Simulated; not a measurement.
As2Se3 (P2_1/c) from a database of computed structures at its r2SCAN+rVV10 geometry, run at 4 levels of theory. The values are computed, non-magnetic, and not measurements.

The PBE+SOC input:
```yaml
crystal:
  lattice:
    - [4.3250711368, 0.0, 0.0038479423]
    - [0.0, 9.9957660687, 0.0]
    - [-4.2202814096, 0.0, 12.0823438069]
  atoms:
    - { symbol: As, position: [0.3747135352, 0.197266461, 0.2645000623] }
    - { symbol: As, position: [0.6252864648, 0.697266461, 0.2354999377] }
    - { symbol: As, position: [0.6252864648, 0.802733539, 0.7354999377] }
    - { symbol: As, position: [0.3747135352, 0.302733539, 0.7645000623] }
    - { symbol: As, position: [0.1076675504, 0.3242389969, 0.4892032955] }
    - { symbol: As, position: [0.8923324496, 0.8242389969, 0.0107967045] }
    - { symbol: As, position: [0.8923324496, 0.6757610031, 0.5107967045] }
    - { symbol: As, position: [0.1076675504, 0.1757610031, 0.9892032955] }
    - { symbol: Se, position: [0.8717024202, 0.1193028947, 0.4025823359] }
    - { symbol: Se, position: [0.1282975798, 0.6193028947, 0.0974176641] }
    - { symbol: Se, position: [0.1282975798, 0.8806971053, 0.5974176641] }
    - { symbol: Se, position: [0.8717024202, 0.3806971053, 0.9025823359] }
    - { symbol: Se, position: [0.3172568053, 0.4087465745, 0.3468586019] }
    - { symbol: Se, position: [0.6827431947, 0.9087465745, 0.1531413981] }
    - { symbol: Se, position: [0.6827431947, 0.5912534255, 0.6531413981] }
    - { symbol: Se, position: [0.3172568053, 0.0912534255, 0.8468586019] }
    - { symbol: Se, position: [0.5596486556, 0.2980726921, 0.1217464917] }
    - { symbol: Se, position: [0.4403513444, 0.7980726921, 0.3782535083] }
    - { symbol: Se, position: [0.4403513444, 0.7019273079, 0.8782535083] }
    - { symbol: Se, position: [0.5596486556, 0.2019273079, 0.6217464917] }
kpoints:
  mp_grid: { grid: [6, 4, 2] }
  band_path:
    path:
      - [0.0, 0.0, 0.0]
      - [0.0, 0.5, 0.0]
      - [0.0, 0.5, 0.5]
      - [0.0, 0.0, 0.5]
      - [-0.5, 0.0, 0.5]
      - [-0.5, 0.5, 0.5]
      - [-0.5, 0.5, 0.0]
      - [-0.5, 0.0, 0.0]
      - [0.4375, 0.0, 0.0]
      - [0.130208, 0.296875, -0.364583]
      - [-0.25, 0.0, 0.25]
    npoints: 1
hamiltonian:
  xc: pbe
scf:
  occupations: { method: fermi_dirac, width: 0.02 }
  n_extra_bands: 18
magnetization:
  noncollinear: true
  spin_orbit: true
output:
  forces: true
  stress: true
  eigenvalues: true
```

Main results, then, where recorded, the levels near the gap in eV from the Fermi energy (columns number the bands from 0), one row a point of the path (Γ, Z, D, B, A, E, C₂, Y₂, Y₂–Γ (0.12), (0.130, 0.297, -0.365), Γ–A (0.50)):
```
Crystal: 20 atoms, lattice volume = 522.511 Å³
Symmetry: 4 space group operations + 4 with time reversal
Magnetic group: BNS 14.76 (UNI 83)
```
```
Basis set: ecut = 420 eV, 10223 PW (Γ)
k-points: 24 of 48
SCF converged after 10 iterations
Free energy (F): -104483.194297 eV
Fermi energy:    7.728991 eV
--- Forces (eV/Å), atoms counted from 1 ---
  atom   1  As    -0.25482    -0.20168    -0.09531
  atom   2  As      0.25482    -0.20168      0.09531
  atom   3  As      0.25482      0.20168      0.09531
  atom   4  As    -0.25482      0.20168    -0.09531
  atom   5  As    -0.20114      0.24719      0.11596
  atom   6  As      0.20114      0.24719    -0.11596
  atom   7  As      0.20114    -0.24719    -0.11596
  atom   8  As    -0.20114    -0.24719      0.11596
  atom   9  Se      0.11007    -0.28864      0.06097
  atom  10  Se    -0.11007    -0.28864    -0.06097
  atom  11  Se    -0.11007      0.28864    -0.06097
  atom  12  Se      0.11007      0.28864      0.06097
  atom  13  Se      0.10639      0.25799    -0.06432
  atom  14  Se    -0.10639      0.25799      0.06432
  atom  15  Se    -0.10639    -0.25799      0.06432
  atom  16  Se      0.10639    -0.25799    -0.06432
  atom  17  Se      0.23845      0.19042    -0.02523
  atom  18  Se    -0.23845      0.19042      0.02523
  atom  19  Se    -0.23845    -0.19042      0.02523
  atom  20  Se      0.23845    -0.19042    -0.02523
--- Stress (GPa, compression-positive) ---
        2.140830       0.000000       0.029016
        0.000000       2.740132       0.000000
        0.029015       0.000000       2.464294
  P = ⅓ Tr σ = 2.4484 GPa (24.484 kbar)
```

With PBE+SOC the valence top lies at Y₂ and the conduction bottom at k = (0.130, 0.297, -0.365), 1.24 eV higher; the smallest vertical gap, at Γ–A (0.50 of the way from Γ), is 1.48 eV.

**Question.** In the first input these blocks are replaced (the band path and keys that only write files left aside):
```yaml
hamiltonian:
  xc: r2scan
scf:
  occupations: { method: fixed }
  n_extra_bands: 9
```
(magnetization left out)
What comes out?

**Answer.**
```
Basis set: ecut = 500 eV, 13253 PW (Γ)
k-points: 24 of 48
SCF converged after 8 iterations
Free energy (F): -104656.859505 eV
Fermi energy:    6.820043 eV
--- Forces (eV/Å), atoms counted from 1 ---
  atom   1  As      0.02470      0.03443      0.01279
  atom   2  As    -0.02470      0.03443    -0.01279
  atom   3  As    -0.02470    -0.03443    -0.01279
  atom   4  As      0.02470    -0.03443      0.01279
  atom   5  As      0.02885    -0.03288    -0.01540
  atom   6  As    -0.02885    -0.03288      0.01540
  atom   7  As    -0.02885      0.03288      0.01540
  atom   8  As      0.02885      0.03288    -0.01540
  atom   9  Se    -0.00852      0.03869    -0.00815
  atom  10  Se      0.00852      0.03869      0.00815
  atom  11  Se      0.00852    -0.03869      0.00815
  atom  12  Se    -0.00852    -0.03869    -0.00815
  atom  13  Se    -0.00458    -0.04395      0.01031
  atom  14  Se      0.00458    -0.04395    -0.01031
  atom  15  Se      0.00458      0.04395    -0.01031
  atom  16  Se    -0.00458      0.04395      0.01031
  atom  17  Se    -0.03979    -0.03260      0.00118
  atom  18  Se      0.03979    -0.03260    -0.00118
  atom  19  Se      0.03979      0.03260    -0.00118
  atom  20  Se    -0.03979      0.03260      0.00118
--- Stress (GPa, compression-positive) ---
        0.874346       0.000000       0.002318
        0.000000       0.810357       0.000000
        0.002319       0.000000       0.784826
  P = ⅓ Tr σ = 0.8232 GPa (8.232 kbar)
```
```tsv
band_152	band_153	band_154	band_155	band_156	band_157	band_158
-0.570	-0.462	-0.377	-0.240	1.606	1.889	2.069
-0.568	-0.568	-0.508	-0.508	1.623	1.623	2.136
-0.588	-0.588	-0.376	-0.376	1.705	1.705	2.122
-0.419	-0.419	-0.303	-0.303	1.648	1.648	2.205
-0.843	-0.843	-0.486	-0.486	2.291	2.291	2.812
-0.696	-0.696	-0.576	-0.576	2.189	2.189	2.657
-0.481	-0.481	-0.183	-0.183	2.163	2.163	2.353
-0.558	-0.412	-0.334	0.000	2.222	2.274	2.437
-0.631	-0.472	-0.354	0.001	2.214	2.298	2.444
-0.588	-0.457	-0.411	-0.309	1.514	1.972	2.057
-0.519	-0.470	-0.334	-0.087	1.729	2.032	2.042
```
With r2SCAN the valence top lies at Y₂–Γ (0.12 of the way from Y₂) and the conduction bottom at k = (0.130, 0.297, -0.365), 1.51 eV higher; the smallest vertical gap, at Γ–A (0.50 of the way from Γ), is 1.82 eV. The mean pressure at these positions is +0.82 GPa, compression counted positive.

**Question.** In the first input these blocks are replaced (the band path and keys that only write files left aside):
```yaml
kpoints:
  mp_grid: { grid: [4, 2, 2] }
hamiltonian:
  xc: hse06
scf:
  occupations: { method: fixed }
  n_extra_bands: 9
```
(magnetization left out)
What comes out?

**Answer.**
```
Basis set: ecut = 420 eV, 10223 PW (Γ)
k-points: 12 of 16
Exchange kernel: α = 0.2500, screened, ω = 0.2079 Å⁻¹, Wigner–Seitz truncation, v(0) = 1044.1957 eV·Å³, q-mesh 4×2×2
hybrid outer 1: dexx = +1.292e-1 eV, tail = 1.46e-3 eV
hybrid outer 2: dexx = +1.357e-5 eV, tail = 4.51e-7 eV, Δε = 2.34e-3 eV, ΔF = 1.13e-2 eV/Å
hybrid outer 3: dexx = +9.173e-9 eV, tail = 6.43e-9 eV, Δε = 2.78e-5 eV, ΔF = 3.85e-4 eV/Å
hybrid SCF converged: 3 outer / 20 inner (+5 warm-up)
Free energy (F): -104506.354357 eV
Fermi energy:    6.581395 eV
--- Forces (eV/Å), atoms counted from 1 ---
  atom   1  As      0.08628      0.13956      0.04174
  atom   2  As    -0.08628      0.13956    -0.04174
  atom   3  As    -0.08628    -0.13956    -0.04174
  atom   4  As      0.08628    -0.13956      0.04174
  atom   5  As      0.09623    -0.12867    -0.05645
  atom   6  As    -0.09623    -0.12867      0.05645
  atom   7  As    -0.09623      0.12867      0.05645
  atom   8  As      0.09623      0.12867    -0.05645
  atom   9  Se    -0.01062      0.18065    -0.03220
  atom  10  Se      0.01062      0.18065      0.03220
  atom  11  Se      0.01062    -0.18065      0.03220
  atom  12  Se    -0.01062    -0.18065    -0.03220
  atom  13  Se    -0.00891    -0.20978      0.05383
  atom  14  Se      0.00891    -0.20978    -0.05383
  atom  15  Se      0.00891      0.20978    -0.05383
  atom  16  Se    -0.00891      0.20978      0.05383
  atom  17  Se    -0.16089    -0.14397    -0.00264
  atom  18  Se      0.16089    -0.14397      0.00264
  atom  19  Se      0.16089      0.14397      0.00264
  atom  20  Se    -0.16089      0.14397    -0.00264
--- Stress (GPa, compression-positive) ---
        0.367511       0.000000       0.002914
        0.000000       0.324942       0.000000
        0.002914       0.000000      -0.124092
  P = ⅓ Tr σ = 0.1895 GPa (1.895 kbar)
```
```tsv
band_152	band_153	band_154	band_155	band_156	band_157	band_158
-0.612	-0.534	-0.382	-0.243	2.053	2.397	2.549
-0.605	-0.605	-0.571	-0.571	2.126	2.126	2.591
-0.634	-0.634	-0.415	-0.415	2.203	2.203	2.631
-0.480	-0.480	-0.314	-0.314	2.122	2.122	2.711
-0.879	-0.879	-0.523	-0.523	2.800	2.800	3.357
-0.738	-0.738	-0.587	-0.587	2.690	2.690	3.183
-0.503	-0.503	-0.172	-0.172	2.663	2.663	2.868
-0.593	-0.400	-0.321	0.000	2.736	2.793	2.961
-0.674	-0.467	-0.344	0.002	2.726	2.818	2.972
-0.637	-0.492	-0.432	-0.331	1.992	2.484	2.565
-0.523	-0.493	-0.340	-0.078	2.197	2.538	2.544
```
The HSE06 gap is indirect, 1.99 eV (Y₂–Γ (0.12 of the way from Y₂) to k = (0.130, 0.297, -0.365)), below the direct gap of 2.27 eV at Γ–A (0.50 of the way from Γ). The mean stress, +0.2 GPa, is small, and the program warns that its thresholds are loose for a hybrid's stress.

**Question.** In the first input these blocks are replaced (the band path and keys that only write files left aside):
```yaml
kpoints:
  mp_grid: { grid: [4, 2, 2] }
hamiltonian:
  xc: pbe0
scf:
  occupations: { method: fixed }
  n_extra_bands: 9
```
(magnetization left out)
What comes out?

**Answer.**
```
Basis set: ecut = 420 eV, 10223 PW (Γ)
k-points: 12 of 16
Exchange kernel: α = 0.2500, full range, Wigner–Seitz truncation, v(0) = 14005.0052 eV·Å³, q-mesh 4×2×2
hybrid outer 1: dexx = +1.894e-1 eV, tail = 1.95e-3 eV
hybrid outer 2: dexx = +4.688e-5 eV, tail = 1.02e-6 eV, Δε = 5.21e-3 eV, ΔF = 1.17e-2 eV/Å
hybrid outer 3: dexx = +1.848e-8 eV, tail = 1.34e-8 eV, Δε = 9.40e-5 eV, ΔF = 4.04e-4 eV/Å
hybrid SCF converged: 3 outer / 17 inner (+5 warm-up)
Free energy (F): -104505.296998 eV
Fermi energy:    6.239399 eV
--- Forces (eV/Å), atoms counted from 1 ---
  atom   1  As      0.11099      0.15216      0.04567
  atom   2  As    -0.11099      0.15216    -0.04567
  atom   3  As    -0.11099    -0.15216    -0.04567
  atom   4  As      0.11099    -0.15216      0.04567
  atom   5  As      0.11621    -0.14567    -0.06271
  atom   6  As    -0.11621    -0.14567      0.06271
  atom   7  As    -0.11621      0.14567      0.06271
  atom   8  As      0.11621      0.14567    -0.06271
  atom   9  Se    -0.02218      0.20085    -0.03881
  atom  10  Se      0.02218      0.20085      0.03881
  atom  11  Se      0.02218    -0.20085      0.03881
  atom  12  Se    -0.02218    -0.20085    -0.03881
  atom  13  Se    -0.02083    -0.22612      0.06101
  atom  14  Se      0.02083    -0.22612    -0.06101
  atom  15  Se      0.02083      0.22612    -0.06101
  atom  16  Se    -0.02083      0.22612      0.06101
  atom  17  Se    -0.18362    -0.15948      0.00065
  atom  18  Se      0.18362    -0.15948    -0.00065
  atom  19  Se      0.18362      0.15948    -0.00065
  atom  20  Se    -0.18362      0.15948      0.00065
--- Stress (GPa, compression-positive) ---
        0.312777       0.000000      -0.004077
        0.000000       0.209742       0.000000
       -0.004076       0.000000      -0.223650
  P = ⅓ Tr σ = 0.0996 GPa (0.996 kbar)
```
```tsv
band_152	band_153	band_154	band_155	band_156	band_157	band_158
-0.628	-0.556	-0.385	-0.253	2.719	3.068	3.225
-0.623	-0.623	-0.589	-0.589	2.800	2.800	3.265
-0.652	-0.652	-0.430	-0.430	2.878	2.878	3.309
-0.498	-0.498	-0.325	-0.325	2.791	2.791	3.390
-0.899	-0.899	-0.540	-0.540	3.474	3.474	4.045
-0.760	-0.760	-0.598	-0.598	3.366	3.366	3.861
-0.513	-0.513	-0.172	-0.172	3.333	3.333	3.545
-0.604	-0.401	-0.322	0.000	3.404	3.465	3.636
-0.689	-0.472	-0.346	0.003	3.396	3.490	3.647
-0.646	-0.501	-0.436	-0.334	2.646	3.162	3.235
-0.530	-0.507	-0.343	-0.078	2.845	3.203	3.224
```
With PBE0 the valence top lies at Y₂–Γ (0.12 of the way from Y₂) and the conduction bottom at k = (0.130, 0.297, -0.365), 2.64 eV higher; the smallest vertical gap, at Γ–A (0.50 of the way from Γ), is 2.92 eV. The mean stress, +0.1 GPa, is small, and the program warns that its thresholds are loose for a hybrid's stress.

Small level splittings and stresses of the hybrids carry the error of their coarser meshes.

Totals of different functionals, or with and without spin-orbit coupling, can't be compared.

Only the levels marked +SOC include spin-orbit coupling.

The meshes of the hybrids are coarse, so their gaps aren't converged to the digits shown.

Cost: 7 timed runs behind this (inputs of 20 atoms) took 8.3 s to 5.2 min of wall time each (median 37 s), on one NVIDIA H100 GPU, with 2 threads of AMD EPYC 7R13 (Zen 3). Among them: r2SCAN single point, 8.3 s; PBE band structure, 11 s; r2SCAN+rVV10 relaxation, 45 s; HSE06 single point, 4.8 min; PBE0 single point, 5.2 min. Each time covers all that its run computed. The hosts were shared, so the times are rough. The program was a development build.
